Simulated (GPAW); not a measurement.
NiO2:

```
Ni O
1.0
     2.43770   -1.40705    0.00000
     2.43770    1.40705    0.00000
    -1.60732    0.00000    4.52531
Ni O
1 2
Direct
  0.00000 0.00000 0.00000
  0.26200 0.26200 0.76900
  0.73800 0.73800 0.23100
```

Base run:

* Program: GPAW 26.7.0
* Functional: PBEsol
* Potentials or basis: PAW data sets generated in the run's folder for this functional
* Cutoff: 800 eV
* Basis: pw
* k mesh: 7 × 7 × 4
* Occupations: fermi-dirac, width 0.05 eV
* Spin: collinear spin, ferromagnetic start
* Starting moments: [1.0, 0.0, 0.0] μB

Its results: band gap on the k mesh 0.72 eV, indirect (least direct gap 0.89 eV); pressure -14.3 GPa; net moment 0.00 μB per cell; largest force 1.890 eV/Å.

Task: The run is repeated on the same cell with these changes: functional from PBEsol to LDA; potentials or basis from PAW data sets generated in the run's folder for this functional to the program's PAW data sets (release 1.2.1) made for this functional. What comes out?

Result: Band gap on the k mesh 0.65 eV, indirect (least direct gap 0.83 eV); pressure -22.2 GPa; net moment 0.00 μB per cell; largest force 2.328 eV/Å.

Caveats: the stock nickel data set gives pressures a few GPa off other programs; the run has no moments, though such compounds are often magnetic; a magnetic state may lie lower; forces of over 1 eV/Å show positions far from the minimum, so gaps and moduli don't describe the material at rest.

Wall-clock times with 3 atoms in the input: LDA band structure, 2.9 min; PBEsol band structure, 3.1 min. They ran on one thread of Arm Neoverse V1. The times give a sense of scale, and aren't a controlled comparison. The hosts were shared with other jobs.
